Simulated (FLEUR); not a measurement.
TlI:

```xyz
2
Lattice="4.1980 0.0000 0.0000 0.0000 4.1980 0.0000 0.0000 0.0000 4.1980" Properties=species:S:1:pos:R:3 pbc="T T T"
Tl    0.0000    0.0000    0.0000
I     2.0990    2.0990    2.0990
```

- Program: FLEUR MaX-R8.1 (later development tree)
- Task: single point
- Functional: PBE
- Potentials or basis: all-electron
- Basis: FLAPW
- Kmax: 3.8 1/bohr
- k mesh: 6 × 6 × 6
- Occupations: fermi-dirac, width 0.05 eV
- Spin: no spin polarisation
- Gmax: 11.8 1/bohr
- Muffin-tin radii: Tl 2.66, I 2.66 bohr
- lmax: Tl 11, I 11
- Local orbitals a species: Tl 5, I 6
- Max iterations: 60
- Mixing factor: 0.05
- Mixer: Anderson
- Mixer history: 15
- Density convergence: 1e-05 me/bohr^3

On this cell: largest force zero by symmetry; band gap on the k mesh 1.62 eV, indirect (least direct gap 1.98 eV).

The same run follows on a disturbed copy (atoms moved at random, drawn with an rms of 0.05 Å):

```xyz
2
Lattice="4.1980 0.0000 0.0000 0.0000 4.1980 0.0000 0.0000 0.0000 4.1980" Properties=species:S:1:pos:R:3 pbc="T T T"
Tl   -0.0042   -0.0281    0.0252
I     2.0945    2.1189    2.0769
```

Q: What does the disturbed cell give?

A: The energy moves by +0.3 meV/atom; largest force 0.020 eV/Å; band gap on the k mesh 1.62 eV, indirect (least direct gap 1.98 eV).

Forces on the atoms (eV/Å):
```
Tl   0.000  0.015 -0.014
I    0.000 -0.014  0.014
```

Caveats: spin-orbit coupling is left out, which as a rule narrows the gap of such compounds by several tenths of an eV.

A k mesh can miss the band edges.

Of two timed runs behind this (PBE single point; inputs of 2 atoms), the shorter needed 70 s of wall time and the longer 15 min, on one thread of Arm Neoverse V1. Launch command: `inpgen -f crystal.txt -profile fastHighL; fleur_MPI`. The hosts were shared with other jobs.
